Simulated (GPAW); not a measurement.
W:

```xyz
1
Lattice="-1.5823 1.5823 1.5823 1.5823 -1.5823 1.5823 1.5823 1.5823 -1.5823" Properties=species:S:1:pos:R:3 pbc="T T T"
W     0.0000    0.0000    0.0000
```

```yaml
Program: GPAW 26.7.0
Task: relaxation of cell and atoms
Functional: revPBE
Dispersion: D3(BJ)
Potentials_or_basis: the program's PAW data sets (release 1.2.1) made for this functional
Cutoff: 600 eV
Basis: pw
k_mesh: 12 × 12 × 12
Occupations: fermi-dirac, width 0.05 eV
Spin: no spin polarisation
```

At the start: pressure -4.3 GPa; volume 15.85 Å³/atom.

**Question.** How do energy, volume and symmetry change on relaxing?

**Answer.** Over 12 steps the energy falls by 2.8 meV/atom and the volume is 15.63 Å³/atom (-1.4 %); space group Im-3m (No. 229, to 0.05 Å).

Step by step:
| step | energy change (eV) | largest force (eV/Å) | pressure (GPa) | volume (Å³) |
| --- | --- | --- | --- | --- |
| 1 | 0.0000 | 0.0000 | -4.33 | 15.85 |
| 2 | -0.0028 | 0.0000 | -0.32 | 15.65 |
| 3 | -0.0001 | 0.0000 | 4.20 | 15.43 |
| 4 | -0.0013 | 0.0000 | 3.19 | 15.48 |
| 5 | -0.0025 | 0.0000 | 1.43 | 15.56 |
| 6 | -0.0028 | 0.0000 | -0.63 | 15.66 |
| 7 | -0.0028 | 0.0000 | -0.59 | 15.66 |
| 8 | -0.0028 | 0.0000 | -0.52 | 15.65 |
| 9 | -0.0028 | 0.0000 | -0.42 | 15.65 |
| 10 | -0.0028 | 0.0000 | -0.29 | 15.64 |
| 11 | -0.0028 | 0.0000 | -0.15 | 15.64 |
| 12 | -0.0028 | 0.0000 | 0.00 | 15.63 |

Final structure:
```
CELL_PARAMETERS angstrom
-1.57504 1.57504 1.57504
1.57504 -1.57504 1.57504
1.57504 1.57504 -1.57504
ATOMIC_POSITIONS crystal
W 0.00000 0.00000 0.00000
```

Caveat: the real-space grid changes only in steps as the cell moves; pairwise dispersion overbinds metals, which lowers pressure and volume.

The revPBE+D3(BJ) cell relaxation behind this took 62 s on one thread of Arm Neoverse V2. The host was shared with other jobs.
